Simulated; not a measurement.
The system is InGaAs2.

```xyz
4
Lattice="2.1144 1.2208 6.9005 -2.1144 1.2208 6.9005 0.0000 -2.4415 6.9005" Properties=species:S:1:pos:R:3 pbc="T T T"
In    0.0000    0.0000   12.9355
As    0.0000    0.0000   10.2598
As    0.0000    0.0000    0.0983
Ga    0.0000    0.0000    2.5833
```

The cell comes from a database or a generator and needn't be the stable form of this composition.

```yaml
Program: an electronic-structure code
Task: relaxation of cell and atoms
Functional: PBEsol
Dispersion: D3(BJ)-ATM
Potentials_or_basis: built-in PAW
Cutoff: "420 eV (not typed: the program's choice for these potentials)"
k_mesh: 7 × 7 × 7
Occupations: fermi-dirac, width 0.05 eV
Spin: no spin polarisation
```

At the start: volume 26.72 Å³/atom.

Task: How do energy, volume and symmetry change on relaxing?

Result: It ends after 6 steps and the volume is 24.73 Å³/atom (-7.4 %); space group R3m (No. 160, to 0.05 Å).

Step by step:
| step | energy change (eV) | largest force (eV/Å) | volume (Å³) |
| --- | --- | --- | --- |
| 1 | 0.0000 | 0.0355 | 106.87 |
| 2 | -0.0984 | 0.3860 | 97.14 |
| 3 | -0.1135 | 0.1194 | 99.05 |
| 4 | -0.1147 | 0.0062 | 98.98 |
| 5 | -0.1147 | 0.0010 | 98.91 |
| 6 | -0.1133 | 0.0010 | 98.91 |

Final structure:
```
In As Ga
1.0
     2.05729    1.18778    6.74618
    -2.05729    1.18778    6.74618
     0.00000   -2.37555    6.74618
In As Ga
1 2 1
Direct
  0.62413 0.62413 0.62413
  0.49524 0.49524 0.49524
  0.00542 0.00542 0.00542
  0.12522 0.12522 0.12522
```

Caveat: the plane-wave basis is chosen anew once the cell has moved, so the energies of steps on either side of that aren't comparable; pairwise dispersion overbinds metals, which lowers pressure and volume; the PAW data sets come from PBE, with cores solved anew for the run's functional, which leaves a small shift of forces and pressure.

The run behind this (4 atoms in its input) needed 58 s (wall time) on 2 threads of Arm Neoverse V2, with a peak memory of 0.47 GiB. Command: `dft run input.yaml --threads 2 --pin off --max-ram 5632MiB --backend cpu --events-out ev --progress --plain --runs-dir out`. The host was shared, so the time is rough. The program was a development build.
